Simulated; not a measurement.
The system is YSb.

```
Sb Y
1.0
     0.00000    3.09500    3.09500
     3.09500    0.00000    3.09500
     3.09500    3.09500    0.00000
Sb Y
1 1
Direct
  0.00000 0.00000 0.00000
  0.50000 0.50000 0.50000
```

```yaml
Program: an electronic-structure code
Task: relaxation of cell and atoms
Functional: PBE
Dispersion: D4
Potentials_or_basis: built-in PAW
Cutoff: "420 eV (not typed: the program's choice for these potentials)"
k_mesh: 8 × 8 × 8
Occupations: fermi-dirac, width 0.05 eV
Spin: no spin polarisation
```

At the start: volume 29.65 Å³/atom.

How do energy, volume and symmetry change on relaxing?

It ends after 5 steps and the volume is 28.86 Å³/atom (-2.7 %); space group Fm-3m (No. 225, to 0.05 Å).

Step by step:
| step | energy change (eV) | largest force (eV/Å) | volume (Å³) |
| --- | --- | --- | --- |
| 1 | 0.0000 | 0.0000 | 59.29 |
| 2 | -0.0034 | 0.0000 | 56.51 |
| 3 | -0.0085 | 0.0000 | 57.77 |
| 4 | -0.0085 | 0.0000 | 57.72 |
| 5 | -0.0084 | 0.0000 | 57.72 |

Final structure:
```yaml
crystal:
  lattice:
    - [0.00000, 3.06733, 3.06733]
    - [3.06733, 0.00000, 3.06733]
    - [3.06733, 3.06733, 0.00000]
  atoms:
    - { symbol: Sb, position: [0.00000, 0.00000, 0.00000] }
    - { symbol: Y, position: [0.50000, 0.50000, 0.50000] }
```

Caveat: the plane-wave basis is chosen anew once the cell has moved, so the energies of steps on either side of that aren't comparable; pairwise dispersion overbinds metals, which lowers pressure and volume.

Time and hardware: a run of the PBE+D4 cell relaxation behind this (2 atoms in its input) took 5.3 s of wall time on 2 threads of Arm Neoverse V1, with a peak memory of 0.35 GiB. Command: `dft run input.yaml --threads 2 --pin off --max-ram 5632MiB --backend cpu --events-out ev --progress --plain --runs-dir out`. The host was shared, and the program was a development build.
